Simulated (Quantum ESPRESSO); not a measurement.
# MnAu (P4/mmm) in Quantum ESPRESSO: settings compared

Aim: see how the results for MnAu move with the level of theory and the settings. Levels: PBEsol, LDA. Tasks: band structure, single point, equation of state.

All numbers are computed with Quantum ESPRESSO 7.5; they aren't measurements. Logs are shortened: lines on timing, memory, paths and dates and some standing lists are left out, and cuts for length are marked.

**1. The structure**

The structure is tetragonal, space group P4/mmm (No. 123). The conventional cell has a = 3.189 Å, b = 3.189 Å, c = 3.310 Å, α = 90.00°, β = 90.00°, γ = 90.00°. Au (site symmetry 4/mmm) is surrounded by 8 Mn at 2.80 Å and 4 Au at 3.19 Å. Mn (site symmetry 4/mmm) has 8 Au at 2.80 Å and 4 Mn at 3.19 Å as nearest neighbours.

The cell comes from a database or a generator and needn't be the stable form of this composition.

**2. Band structure, PBEsol, collinear spin, ferromagnetic start**

File pw.in:

```
&CONTROL
  calculation = 'scf'
  prefix = 'pwscf'
  outdir = './tmp'
  pseudo_dir = './pseudo'
  tprnfor = .true.
  tstress = .true.
  disk_io = 'low'
/
&SYSTEM
  ibrav = 0
  celldm(1) = 8
  nat = 2
  ntyp = 2
  ecutwfc = 45
  ecutrho = 360
  nbnd = 23
  occupations = 'smearing'
  smearing = 'fd'
  degauss = 0.00367493
  nspin = 2
  starting_magnetization(1) = 0
  starting_magnetization(2) = 0.2667
/
&ELECTRONS
  conv_thr = 4d-10
  electron_maxstep = 120
  mixing_beta = 0.3
/
ATOMIC_SPECIES
Au   196.9666 au_pbesol_v1.uspp.F.UPF
Mn    54.9380 mn_pbesol_v1.5.uspp.F.UPF
CELL_PARAMETERS alat
  0.7532271170934   0.0000000000000   0.0000000000000
  0.0000000000000   0.7532271170934   0.0000000000000
  0.0000000000000   0.0000000000000   0.7818418225040
ATOMIC_POSITIONS crystal
Au     0.0000000000    0.0000000000    0.0000000000
Mn     0.5000000000    0.5000000000    0.5000000000
K_POINTS automatic
8 8 8 0 0 0
```

File bands.in:

```
&CONTROL
  calculation = 'bands'
  prefix = 'pwscf'
  outdir = './tmp'
  pseudo_dir = './pseudo'
  disk_io = 'low'
  verbosity = 'high'
/
&SYSTEM
  ibrav = 0
  celldm(1) = 8
  nat = 2
  ntyp = 2
  ecutwfc = 45
  ecutrho = 360
  nbnd = 23
  occupations = 'smearing'
  smearing = 'fd'
  degauss = 0.00367493
  nspin = 2
  starting_magnetization(1) = 0
  starting_magnetization(2) = 0.2667
/
&ELECTRONS
  conv_thr = 1d-08
  electron_maxstep = 120
  mixing_beta = 0.3
  diago_full_acc = .true.
  startingwfc = 'random'
/
ATOMIC_SPECIES
Au   196.9666 au_pbesol_v1.uspp.F.UPF
Mn    54.9380 mn_pbesol_v1.5.uspp.F.UPF
CELL_PARAMETERS alat
  0.7532271170934   0.0000000000000   0.0000000000000
  0.0000000000000   0.7532271170934   0.0000000000000
  0.0000000000000   0.0000000000000   0.7818418225040
ATOMIC_POSITIONS crystal
Au     0.0000000000    0.0000000000    0.0000000000
Mn     0.5000000000    0.5000000000    0.5000000000
K_POINTS crystal
60
 0.0000000000  0.0000000000  0.0000000000 1
 0.0000000000  0.1000000000  0.0000000000 1
 0.0000000000  0.2000000000  0.0000000000 1
 0.0000000000  0.3000000000  0.0000000000 1
 0.0000000000  0.4000000000  0.0000000000 1
 0.0000000000  0.5000000000  0.0000000000 1
 0.1000000000  0.5000000000  0.0000000000 1
 0.2000000000  0.5000000000  0.0000000000 1
 0.3000000000  0.5000000000  0.0000000000 1
 0.4000000000  0.5000000000  0.0000000000 1
 0.5000000000  0.5000000000  0.0000000000 1
 0.4375000000  0.4375000000  0.0000000000 1
 0.3750000000  0.3750000000  0.0000000000 1
 0.3125000000  0.3125000000  0.0000000000 1
 0.2500000000  0.2500000000  0.0000000000 1
 0.1875000000  0.1875000000  0.0000000000 1
 0.1250000000  0.1250000000  0.0000000000 1
 0.0625000000  0.0625000000  0.0000000000 1
 0.0000000000  0.0000000000  0.0000000000 1
 0.0000000000  0.0000000000  0.1000000000 1
 0.0000000000  0.0000000000  0.2000000000 1
 0.0000000000  0.0000000000  0.3000000000 1
 0.0000000000  0.0000000000  0.4000000000 1
 0.0000000000  0.0000000000  0.5000000000 1
 0.0000000000  0.0833333333  0.5000000000 1
 0.0000000000  0.1666666667  0.5000000000 1
 0.0000000000  0.2500000000  0.5000000000 1
 0.0000000000  0.3333333333  0.5000000000 1
 0.0000000000  0.4166666667  0.5000000000 1
 0.0000000000  0.5000000000  0.5000000000 1
 0.0833333333  0.5000000000  0.5000000000 1
 0.1666666667  0.5000000000  0.5000000000 1
 0.2500000000  0.5000000000  0.5000000000 1
 0.3333333333  0.5000000000  0.5000000000 1
 0.4166666667  0.5000000000  0.5000000000 1
 0.5000000000  0.5000000000  0.5000000000 1
 0.4500000000  0.4500000000  0.5000000000 1
 0.4000000000  0.4000000000  0.5000000000 1
 0.3500000000  0.3500000000  0.5000000000 1
 0.3000000000  0.3000000000  0.5000000000 1
 0.2500000000  0.2500000000  0.5000000000 1
 0.2000000000  0.2000000000  0.5000000000 1
 0.1500000000  0.1500000000  0.5000000000 1
 0.1000000000  0.1000000000  0.5000000000 1
 0.0500000000  0.0500000000  0.5000000000 1
 0.0000000000  0.0000000000  0.5000000000 1
 0.0000000000  0.5000000000  0.0000000000 1
 0.0000000000  0.5000000000  0.0833333333 1
 0.0000000000  0.5000000000  0.1666666667 1
 0.0000000000  0.5000000000  0.2500000000 1
 0.0000000000  0.5000000000  0.3333333333 1
 0.0000000000  0.5000000000  0.4166666667 1
 0.0000000000  0.5000000000  0.5000000000 1
 0.5000000000  0.5000000000  0.0000000000 1
 0.5000000000  0.5000000000  0.0833333333 1
 0.5000000000  0.5000000000  0.1666666667 1
 0.5000000000  0.5000000000  0.2500000000 1
 0.5000000000  0.5000000000  0.3333333333 1
 0.5000000000  0.5000000000  0.4166666667 1
 0.5000000000  0.5000000000  0.5000000000 1
```

Potentials or basis: GBRV 1.5 PBEsol.

Command:

```sh
$ OMP_NUM_THREADS=1 mpirun -n 2 pw.x -nk 2 -in pw.in > pw.out
$ OMP_NUM_THREADS=1 mpirun -n 2 pw.x -nk 2 -in bands.in > bands.out
```

pw.out:

```text
This program is part of the open-source Quantum ESPRESSO suite
     for quantum simulation of materials; please cite
         "P. Giannozzi et al., J. Phys.:Condens. Matter 21 395502 (2009);
         "P. Giannozzi et al., J. Phys.:Condens. Matter 29 465901 (2017);
         "P. Giannozzi et al., J. Chem. Phys. 152 154105 (2020);
     in publications or presentations arising from this work. More details at

     Message from routine setup:
     using ibrav=0 with symmetry is DISCOURAGED, use correct ibrav instead

     K-points division:     npool     =       2
     Subspace diagonalization in iterative solution of the eigenvalue problem:
     a serial algorithm will be used

     G-vector sticks info
     --------------------
     sticks:   dense  smooth     PW     G-vecs:    dense   smooth      PW
     Sum        1041     517    177                26173     9295    1687

     Using Slab Decomposition

     bravais-lattice index     =            0
     lattice parameter (alat)  =       8.0000  a.u.
     unit-cell volume          =     227.1124 (a.u.)^3
     number of atoms/cell      =            2
     number of atomic types    =            2
     number of electrons       =        26.00
     number of Kohn-Sham states=           23
     kinetic-energy cutoff     =      45.0000  Ry
     charge density cutoff     =     360.0000  Ry
     scf convergence threshold =      4.0E-10
     mixing beta               =       0.3000
     number of iterations used =            8  plain     mixing
     Exchange-correlation= SLA  PW   PSX  PSC
                           (   1   4  10   8   0   0   0)

     celldm(1)=   8.000000  celldm(2)=   0.000000  celldm(3)=   0.000000
     celldm(4)=   0.000000  celldm(5)=   0.000000  celldm(6)=   0.000000

     crystal axes: (cart. coord. in units of alat)
               a(1) = (   0.753227   0.000000   0.000000 )
               a(2) = (   0.000000   0.753227   0.000000 )
               a(3) = (   0.000000   0.000000   0.781842 )

     reciprocal axes: (cart. coord. in units 2 pi/alat)
               b(1) = (  1.327621  0.000000  0.000000 )
               b(2) = (  0.000000  1.327621  0.000000 )
               b(3) = (  0.000000  0.000000  1.279031 )

     PseudoPot. # 1 for Au read from file:
     au_pbesol_v1.uspp.F.UPF
     Pseudo is Ultrasoft + core correction, Zval = 11.0
     Generated by new atomic code, or converted to UPF format
     Using radial grid of  985 points,  7 beta functions with:
                l(1) =   0
                l(2) =   0
                l(3) =   1
                l(4) =   1
                l(5) =   2
                l(6) =   2
                l(7) =   3
     Q(r) pseudized with  6 coefficients,  rinner =    1.900   1.900   1.900
                                                       1.900   1.900   1.900
                                                       1.900

     PseudoPot. # 2 for Mn read from file:
     mn_pbesol_v1.5.uspp.F.UPF
     Pseudo is Ultrasoft + core correction, Zval = 15.0
     Generated by new atomic code, or converted to UPF format
     Using radial grid of  859 points,  6 beta functions with:
                l(1) =   0
                l(2) =   0
                l(3) =   1
                l(4) =   1
                l(5) =   2
                l(6) =   2
     Q(r) pseudized with  8 coefficients,  rinner =    0.950   0.950   0.950
                                                       0.950   0.950

     atomic species   valence    mass     pseudopotential
     Au               11.00   196.96660     Au( 1.00)
     Mn               15.00    54.93800     Mn( 1.00)

     Starting magnetic structure
     atomic species   magnetization
     Au              0.000
     Mn              0.267

     16 Sym. Ops., with inversion, found

   Cartesian axes

     site n.     atom                  positions (alat units)
         1        Au     tau(   1) = (   0.0000000   0.0000000   0.0000000  )
         2        Mn     tau(   2) = (   0.3766136   0.3766136   0.3909209  )

     number of k points=    75  Fermi-Dirac smearing, width (Ry)=  0.0037
                       cart. coord. in units 2pi/alat
        k(    1) = (   0.0000000   0.0000000   0.0000000), wk =   0.0019531
        k(    2) = (   0.0000000   0.0000000   0.1598789), wk =   0.0039062
        k(    3) = (   0.0000000   0.0000000   0.3197578), wk =   0.0039062
        k(    4) = (   0.0000000   0.0000000   0.4796367), wk =   0.0039062
        k(    5) = (   0.0000000   0.0000000  -0.6395155), wk =   0.0019531
        k(    6) = (   0.0000000   0.1659526   0.0000000), wk =   0.0078125
[... 67 lines left out ...]
        k(   74) = (  -0.6638104  -0.6638104   0.4796367), wk =   0.0039062
        k(   75) = (  -0.6638104  -0.6638104  -0.6395155), wk =   0.0019531

     Dense  grid:    26173 G-vectors     FFT dimensions: (  40,  40,  40)

     Smooth grid:     9295 G-vectors     FFT dimensions: (  25,  25,  27)

     Check: negative core charge=   -0.000009
     Generating pointlists ...
     new r_m :   0.2725 (alat units)  2.1802 (a.u.) for type    1
     new r_m :   0.2725 (alat units)  2.1802 (a.u.) for type    2

     Initial potential from superposition of free atoms

     starting charge      25.4998, renormalised to      26.0000
     Starting wfcs are   22 randomized atomic wfcs +    1 random wfcs

     Self-consistent Calculation

     iteration #  1     ecut=    45.00 Ry     beta= 0.30
     Davidson diagonalization with overlap
     ethr =  1.00E-02,  avg # of iterations =  4.6

     total energy              =    -325.71606990 Ry
     estimated scf accuracy    <       0.62305015 Ry

     total magnetization       =     3.91 Bohr mag/cell
     absolute magnetization    =     3.96 Bohr mag/cell

     iteration #  2     ecut=    45.00 Ry     beta= 0.30
     Davidson diagonalization with overlap
     ethr =  2.40E-03,  avg # of iterations =  1.8

     total energy              =    -325.80599019 Ry
     estimated scf accuracy    <       0.02238496 Ry

     total magnetization       =     4.05 Bohr mag/cell
     absolute magnetization    =     4.13 Bohr mag/cell

     iteration #  3     ecut=    45.00 Ry     beta= 0.30
     Davidson diagonalization with overlap
     ethr =  8.61E-05,  avg # of iterations =  3.1

     negative rho (up, down):  0.000E+00 8.360E-05

     total energy              =    -325.81362681 Ry
     estimated scf accuracy    <       0.00553706 Ry

     total magnetization       =     4.09 Bohr mag/cell
     absolute magnetization    =     4.19 Bohr mag/cell

     iteration #  4     ecut=    45.00 Ry     beta= 0.30
     Davidson diagonalization with overlap
     ethr =  2.13E-05,  avg # of iterations =  3.8

     negative rho (up, down):  0.000E+00 1.817E-04

     total energy              =    -325.81425706 Ry
     estimated scf accuracy    <       0.00077090 Ry

     total magnetization       =     4.12 Bohr mag/cell
     absolute magnetization    =     4.24 Bohr mag/cell

     iteration #  5     ecut=    45.00 Ry     beta= 0.30
     Davidson diagonalization with overlap
     ethr =  2.97E-06,  avg # of iterations =  5.2

     negative rho (up, down):  0.000E+00 1.889E-04

     total energy              =    -325.81449466 Ry
     estimated scf accuracy    <       0.00020536 Ry

     total magnetization       =     4.13 Bohr mag/cell
     absolute magnetization    =     4.26 Bohr mag/cell

     iteration #  6     ecut=    45.00 Ry     beta= 0.30
     Davidson diagonalization with overlap
     ethr =  7.90E-07,  avg # of iterations =  1.3

     negative rho (up, down):  0.000E+00 1.928E-04

     total energy              =    -325.81450972 Ry
     estimated scf accuracy    <       0.00006212 Ry

     total magnetization       =     4.13 Bohr mag/cell
     absolute magnetization    =     4.26 Bohr mag/cell

     iteration #  7     ecut=    45.00 Ry     beta= 0.30
     Davidson diagonalization with overlap
     ethr =  2.39E-07,  avg # of iterations =  2.1
[... 27 lines left out ...]
     total energy              =    -325.81452758 Ry
     estimated scf accuracy    <       0.00000005 Ry

     total magnetization       =     4.14 Bohr mag/cell
     absolute magnetization    =     4.28 Bohr mag/cell

     iteration # 10     ecut=    45.00 Ry     beta= 0.30
     Davidson diagonalization with overlap
     ethr =  1.85E-10,  avg # of iterations =  4.8

     negative rho (up, down):  0.000E+00 1.935E-04

     total energy              =    -325.81452762 Ry
     estimated scf accuracy    <       0.00000008 Ry

     total magnetization       =     4.14 Bohr mag/cell
     absolute magnetization    =     4.28 Bohr mag/cell

     iteration # 11     ecut=    45.00 Ry     beta= 0.30
     Davidson diagonalization with overlap
     ethr =  1.85E-10,  avg # of iterations =  2.0

     negative rho (up, down):  0.000E+00 1.935E-04

     total energy              =    -325.81452764 Ry
     estimated scf accuracy    <          9.7E-10 Ry

     total magnetization       =     4.14 Bohr mag/cell
     absolute magnetization    =     4.28 Bohr mag/cell

     iteration # 12     ecut=    45.00 Ry     beta= 0.30
     Davidson diagonalization with overlap
     ethr =  3.73E-12,  avg # of iterations =  2.4

     negative rho (up, down):  0.000E+00 1.935E-04

     total energy              =    -325.81452764 Ry
     estimated scf accuracy    <          1.4E-09 Ry

     total magnetization       =     4.14 Bohr mag/cell
     absolute magnetization    =     4.28 Bohr mag/cell

     iteration # 13     ecut=    45.00 Ry     beta= 0.30
     Davidson diagonalization with overlap
     ethr =  3.73E-12,  avg # of iterations =  2.0

     negative rho (up, down):  0.000E+00 1.934E-04

     Magnetic moment per site  (integrated on atomic sphere of radius R)
     atom   1 (R=0.273)  charge=  9.1514  magn=  0.0815
     atom   2 (R=0.273)  charge= 13.5960  magn=  3.9582

     End of self-consistent calculation

     Number of k-points >= 100: set verbosity='high' to print the bands.

     the Fermi energy is    14.2695 ev

!    total energy              =    -325.81452764 Ry
     estimated scf accuracy    <          3.8E-12 Ry
     smearing contrib. (-TS)   =      -0.00076502 Ry
     internal energy E=F+TS    =    -325.81376262 Ry

     The total energy is F=E-TS. E is the sum of the following terms:
     one-electron contribution =    -105.01575408 Ry
     hartree contribution      =      71.77800536 Ry
     xc contribution           =     -88.30431571 Ry
     ewald contribution        =    -204.27169818 Ry

     total magnetization       =     4.14 Bohr mag/cell
     absolute magnetization    =     4.28 Bohr mag/cell

     convergence has been achieved in  13 iterations

     negative rho (up, down):  0.000E+00 1.934E-04

     Forces acting on atoms (cartesian axes, Ry/au):

     atom    1 type  1   force =     0.00000000    0.00000000    0.00000000
     atom    2 type  2   force =     0.00000000    0.00000000    0.00000000

     Total force =     0.000000     Total SCF correction =     0.000000

     Computing stress (Cartesian axis) and pressure

     negative rho (up, down):  0.000E+00 1.934E-04
          total   stress  (Ry/bohr**3)                   (kbar)     P=      -79.01
  -0.00052624   0.00000000   0.00000000          -77.41        0.00        0.00
   0.00000000  -0.00052624   0.00000000            0.00      -77.41        0.00
   0.00000000   0.00000000  -0.00055886            0.00        0.00      -82.21

=------------------------------------------------------------------------------=
   JOB DONE.
=------------------------------------------------------------------------------=
```

Run time: 62 s. Hardware: 2 MPI ranks of Arm Neoverse V2, shared host; peak memory 0.34 GiB.

Results:

| Item | Value |
| --- | --- |
| Free energy | -4432.9325 eV |
| Pressure | -7.9 GPa |
| Band gap on the k mesh | none (metal or under the smearing width) |
| Net moment | 4.14 μB per cell |
| Absolute moment | 4.28 μB per cell |
| Site moments | Au +0.08; Mn +3.96 μB |
| Valence electrons inside the program's atomic spheres | Au 9.15; Mn 13.60 |

Levels at the corners of the path, in eV from the Fermi level:
Spin up:
```tsv
point	band 14	band 15	band 16	band 17	band 18	band 19
Γ	-1.54	-1.54	5.31	6.40	6.40	10.96
X	-2.24	-2.06	-1.24	11.27	11.78	12.27
M	-1.31	-0.80	-0.80	2.51	5.06	12.26
Γ	-1.54	-1.54	5.31	6.40	6.40	10.96
Z	-2.51	-2.18	-1.52	11.93	11.93	12.18
R	-1.34	-1.02	-1.02	2.22	4.70	12.86
A	-1.88	3.07	5.26	5.27	5.27	5.50
Z	-2.51	-2.18	-1.52	11.93	11.93	12.18
X	-2.24	-2.06	-1.24	11.27	11.78	12.27
R	-1.34	-1.02	-1.02	2.22	4.70	12.86
M	-1.31	-0.80	-0.80	2.51	5.06	12.26
A	-1.88	3.07	5.26	5.27	5.27	5.50
```
Spin down:
```tsv
point	band 8	band 9	band 10	band 11	band 12	band 13	band 14	band 15
Γ	-3.96	-3.96	-3.82	0.78	0.94	1.90	1.90	1.90
X	-4.40	-3.85	-3.69	-1.96	0.09	0.51	0.72	1.47
M	-4.82	-2.89	-1.26	-0.38	-0.38	1.34	1.91	1.91
Γ	-3.96	-3.96	-3.82	0.78	0.94	1.90	1.90	1.90
Z	-4.36	-4.05	-3.61	-2.42	0.02	0.74	0.74	1.55
R	-4.59	-3.05	-1.55	-0.62	-0.59	1.10	1.90	1.94
A	-3.02	-2.86	-1.19	-1.12	-1.12	2.16	2.26	3.05
Z	-4.36	-4.05	-3.61	-2.42	0.02	0.74	0.74	1.55
X	-4.40	-3.85	-3.69	-1.96	0.09	0.51	0.72	1.47
R	-4.59	-3.05	-1.55	-0.62	-0.59	1.10	1.90	1.94
M	-4.82	-2.89	-1.26	-0.38	-0.38	1.34	1.91	1.91
A	-3.02	-2.86	-1.19	-1.12	-1.12	2.16	2.26	3.05
```

Caveat: some levels on the path didn't converge; spin-orbit coupling is left out, which moves the levels of the heavy elements.

**3. Single point, LDA, collinear spin, ferromagnetic start, 15.82 Å³/atom**

File pw.in:

```
&CONTROL
  calculation = 'scf'
  prefix = 'pwscf'
  outdir = './tmp'
  pseudo_dir = './pseudo'
  tprnfor = .true.
  tstress = .true.
  disk_io = 'nowf'
/
&SYSTEM
  ibrav = 0
  nat = 2
  ntyp = 2
  ecutwfc = 45
  ecutrho = 360
  nbnd = 23
  occupations = 'smearing'
  smearing = 'fd'
  degauss = 0.00367493
  nspin = 2
  starting_magnetization(1) = 0
  starting_magnetization(2) = 0.2667
/
&ELECTRONS
  conv_thr = 4d-10
  electron_maxstep = 120
  mixing_beta = 0.3
/
ATOMIC_SPECIES
Au   196.9666 au_lda_v1.uspp.F.UPF
Mn    54.9380 mn_lda_v1.5.uspp.F.UPF
CELL_PARAMETERS angstrom
   3.1236307145    0.0000000000    0.0000000000
   0.0000000000    3.1236307145    0.0000000000
   0.0000000000    0.0000000000    3.2422958166
ATOMIC_POSITIONS crystal
Au     0.0000000000    0.0000000000    0.0000000000
Mn     0.5000000000    0.5000000000    0.5000000000
K_POINTS automatic
8 8 8 0 0 0
```

Potentials or basis: GBRV 1.5 LDA.

Command:

```sh
$ OMP_NUM_THREADS=1 mpirun -n 2 pw.x -nk 2 -in pw.in > pw.out
```

It took 30 s on 2 MPI ranks of Arm Neoverse V2, shared host; peak memory 0.32 GiB.

It converged, with:

| Property | Result |
| --- | --- |
| Free energy | -4436.4693 eV |
| Pressure | -7.7 GPa |
| Band gap on the k mesh | none (metal or under the smearing width) |
| Net moment | 3.89 μB per cell |
| Absolute moment | 3.99 μB per cell |
| Site moments | Au +0.09; Mn +3.69 μB |
| Valence electrons inside the program's atomic spheres | Au 9.03; Mn 13.60 |

**4. Single point, LDA, collinear spin, ferromagnetic start, 16.15 Å³/atom**

pw.in: that of step 3 with these lines changed.

```diff
@@ -32,5 +32,5 @@
 CELL_PARAMETERS angstrom
-   3.1236307145    0.0000000000    0.0000000000
-   0.0000000000    3.1236307145    0.0000000000
-   0.0000000000    0.0000000000    3.2422958166
+   3.1456288387    0.0000000000    0.0000000000
+   0.0000000000    3.1456288387    0.0000000000
+   0.0000000000    0.0000000000    3.2651296380
 ATOMIC_POSITIONS crystal
```

Command:

```sh
$ OMP_NUM_THREADS=1 mpirun -n 2 pw.x -nk 2 -in pw.in > pw.out
```

It took 30 s on 2 MPI ranks of Arm Neoverse V2, shared host; peak memory 0.32 GiB.

It converged, with:

```
Free energy                                           : -4436.4328 eV
Pressure                                              : -10.0 GPa
Band gap on the k mesh                                : none (metal or under the smearing width)
Net moment                                            : 3.92 μB per cell
Absolute moment                                       : 4.03 μB per cell
Site moments                                          : Au +0.09; Mn +3.74 μB
Valence electrons inside the program's atomic spheres : Au 9.07; Mn 13.61
```

[end of part 1 of 2]
